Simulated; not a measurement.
# YHg: further runs on the relaxed cell

One table from this session's results is given with a row withheld; the runs are named, their logs left out.

Method: DFT PBE, scalar-relativistic, plane waves, PAW.

1 further run of the same task is left out (set aside as unsound or not needed).

**The starting structure**

It takes space group Pm-3m (No. 221, cubic). Conventional cell: a = 3.727 Å, b = 3.727 Å, c = 3.727 Å, α = 90.00°, β = 90.00°, γ = 90.00°. Y (site symmetry m-3m) is surrounded by 8 Hg at 3.23 Å. Hg (site symmetry m-3m) is surrounded by 8 Y at 3.23 Å.

Coordinates:

```
CELL_PARAMETERS angstrom
3.72742 0.00000 0.00000
0.00000 3.72742 0.00000
0.00000 0.00000 3.72742
ATOMIC_POSITIONS crystal
Y 0.50000 0.50000 0.50000
Hg 0.00000 0.00000 0.00000
```

It is the result of an earlier relaxation at this level (volume 25.89 Å³/atom; gap on the mesh: none (metal)).

Set-up of the first run:

Contents of input.yaml:

```yaml
crystal:
  lattice:
    - [3.7274211144, 0.0, 0.0]
    - [0.0, 3.7274211144, 0.0]
    - [0.0, 0.0, 3.7274211144]
  atoms:
    - { symbol: "Y", position: [0.5, 0.5, 0.5] }
    - { symbol: Hg, position: [0.0, 0.0, 0.0] }
basis:
  ecutwfc: 420
kpoints:
  mp_grid: { grid: [12, 12, 12] }
  band_path:
    path:
      - [[0.0, 0.0, 0.0], [0.0, 0.5, 0.0], [0.5, 0.5, 0.0], [0.0, 0.0, 0.0], [0.5, 0.5, 0.5], [0.0, 0.5, 0.0]]
      - [[0.5, 0.5, 0.5], [0.5, 0.5, 0.0]]
    npoints: 14
hamiltonian:
  xc: pbe
scf:
  occupations: { method: gaussian, width: 0.1 }
  n_extra_bands: 6
output:
  forces: true
  stress: true
  eigenvalues: true
  populations: true
  dos: { projected: true, de: 0.02, nscf_kmesh: { grid: [18, 18, 18] } }
  bader: true
  write_density: true
  write_potential: true
  elf: true
  volumetric_format: npy
```

Command:

```sh
> dft run input.yaml --threads 1 --pin off --max-ram 2560MiB --backend cpu --events-out ev --progress --plain --runs-dir out
```

Steps of the session up to this table: Static run: bands, density of states and charges; The cell under PBEsol; The cell under LDA; Relaxing with PBE+D3(BJ).

One of the session's tables, all rows but one given; the rest of the session is left out.

It belongs to the step «One structure, several functionals». 

```
functional  a (Å)  b (Å)  c (Å)  volume (Å³/atom)
       PBE  3.727  3.727  3.727             25.89
    PBEsol      ?      ?      ?                 ?
       LDA  3.625  3.625  3.625             23.81
PBE+D3(BJ)  3.679  3.679  3.679             24.89
```

Estimate the missing values for PBEsol.

The run gave: a (Å): 3.666; b (Å): 3.666; c (Å): 3.666; volume (Å³/atom): 24.63. In the column «a (Å)» it lies between LDA (3.625) and PBE+D3(BJ) (3.679).

Caveats from the session: The projections leave out shells that the potentials don't hold, such as empty d states.

Wall-clock times with 2 atoms in the input, where recorded: PBE+D3(BJ) cell relaxation, 22 s; PBE cell relaxation, 22 s; PBEsol cell relaxation, 22 s; LDA cell relaxation, 22 s; PBE single point, 25 s; PBE single point with spin-orbit coupling, 48 s. They ran on one thread of Intel Xeon Platinum 8488C (Sapphire Rapids), where recorded. This isn't a like-for-like benchmark. Some hosts were shared, and the program was a development build.
